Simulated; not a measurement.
**BiTe3: the effect of functional**

BiTe3:

```
Bi Te
1.0
     2.15840    1.24615    8.29153
    -2.15840    1.24615    8.29153
     0.00000   -2.49230    8.29153
Bi Te
1 3
Direct
  0.60743 0.60743 0.60743
  0.19482 0.19482 0.19482
  0.02272 0.02272 0.02272
  0.77652 0.77652 0.77652
```

The cell comes from a database or a generator and needn't be the stable form of this composition.

Alike in all runs:

```yaml
Program: an electronic-structure code
Potentials_or_basis: built-in PAW
k_mesh: 4 × 4 × 4
Occupations: fermi-dirac, width 0.05 eV
Spin: no spin polarisation
```

| functional | cutoff | pressure (GPa) | largest force (eV/Å) |
| --- | --- | --- | --- |
| LDA | 420 eV (not typed: the program's choice for these potentials) | -3.6 | 0.21 |
| PBE | 420 eV (not typed: the program's choice for these potentials) | -0.1 | 0.16 |
| PBEsol | 420 eV (not typed: the program's choice for these potentials) | -2.6 | 0.17 |
| RPBE | 420 eV (not typed: the program's choice for these potentials) | 1.2 | 0.15 |
| revPBE | 420 eV (not typed: the program's choice for these potentials) | 0.8 | 0.15 |
| BLYP | 420 eV (not typed: the program's choice for these potentials) | ? | ? |
| r2SCAN | 500 eV (not typed: the program's choice for these potentials) | -0.7 | 0.28 |
| HSE06 | 420 eV (not typed: the program's choice for these potentials) | -2.0 | 0.24 |
| PBE0 | 420 eV (not typed: the program's choice for these potentials) | -2.2 | 0.25 |
| r2SCAN0 | 500 eV (not typed: the program's choice for these potentials) | -2.4 | 0.33 |

Q: What does the run with functional BLYP give?

A: Pressure 3.8 GPa; largest force 0.20 eV/Å.

Caveats: all runs use coarse meshes; the PAW data sets come from PBE, with cores solved anew for the run's functional, which leaves a small shift of forces and pressure (some runs); the thresholds are loose for stress (some runs).

Time and hardware: 10 timed runs behind this (inputs of 4 atoms) needed 13 s to 9.4 min of wall time each (median 22 s), on 2 threads of Intel Xeon Platinum 8375C (Ice Lake). Of these: PBE band structure, 13 s; RPBE band structure, 14 s; LDA band structure, 22 s; r2SCAN band structure, 22 s; PBE0 single point, 94 s; HSE06 band structure, 9.4 min. The times give a sense of scale, and aren't a controlled comparison. The hosts were shared with other jobs. The program was a development build.
